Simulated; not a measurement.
## TeO2: gradients before and after relaxing the atoms

Start: an entry of the Crystallography Open Database (COD).

```cif
data_TeO2
_symmetry_space_group_name_H-M 'P4_12_12'
_symmetry_Int_Tables_number 92
_cell_length_a 4.7960
_cell_length_b 4.7960
_cell_length_c 7.6260
_cell_angle_alpha 90.000
_cell_angle_beta 90.000
_cell_angle_gamma 90.000
loop_
_atom_site_label
_atom_site_type_symbol
_atom_site_symmetry_multiplicity
_atom_site_Wyckoff_symbol
_atom_site_fract_x
_atom_site_fract_y
_atom_site_fract_z
Te Te 4 a 0.0200 0.0200 0.0000
O O 8 b 0.1420 0.2680 0.1820
```

One atom of each set is listed.

Level of theory: DFT, PBE, plane waves and PAW (field gradients read without the response of the frozen cores, which leaves them typically 4 to 6 % off), scalar-relativistic, 420 eV cutoff, Γ-centred 5×5×3 k-points, Fermi–Dirac smearing 0.02 eV.

The largest force at the start is 0.74 eV/Å. Relaxing the ions at fixed cell moves them by 0.098 Å at most (atom 8, O) and 0.080 Å rms. End positions:

Te (0.0197, 0.0197, 0.0000)
O (0.1363, 0.2538, 0.1905)

```json
{"site": "Te", "moved (Å)": "0.002", "first shell before": "4 O at 1.92–2.09 Å", "first shell after": "4 O at 1.92–2.13 Å", "V_zz before (10²¹ V/m²)": "-41.2", "η before": "0.22"}
{"site": "O", "moved (Å)": "0.098", "first shell before": "2 Te at 1.92–2.09 Å, angle 141°", "first shell after": "2 Te at 1.92–2.13 Å, angle 137°", "V_zz before (10²¹ V/m²)": "13.25", "η before": "0.42"}
```

**Question.** How do the gradients change?

**Answer.** 

```csv
site,V_zz after,η after,change of V_zz
Te,-40.8,0.29,+0.35
O,12.56,0.49,-0.69
```

The largest change of V_zz is on O, from 13.25 to 12.56. The whole tensor moves most on Te, by 1.91 along its most changed direction. In per cent, |V_zz| changes by -1 on Te, -5 on O (all sites that start above 0.5).

Without spin–orbit coupling the gradients at and beside Te can be off by some per cent, at some sites by more.
Before: At this cell the principal stresses reach 5 GPa in size with PBE, which can matter for small gradients.

Cost: of two timed runs behind this (inputs of 12 atoms), the shorter needed 9.2 s of wall time and the longer 22 s, on one thread of AMD EPYC 9R14 (Zen 4). Launch command: `dft run input.yaml --threads 1 --pin off --max-ram 3072MiB --backend cpu --events-out ev --progress --plain --runs-dir out`. The hosts were shared, so the times are rough. The program was a development build.
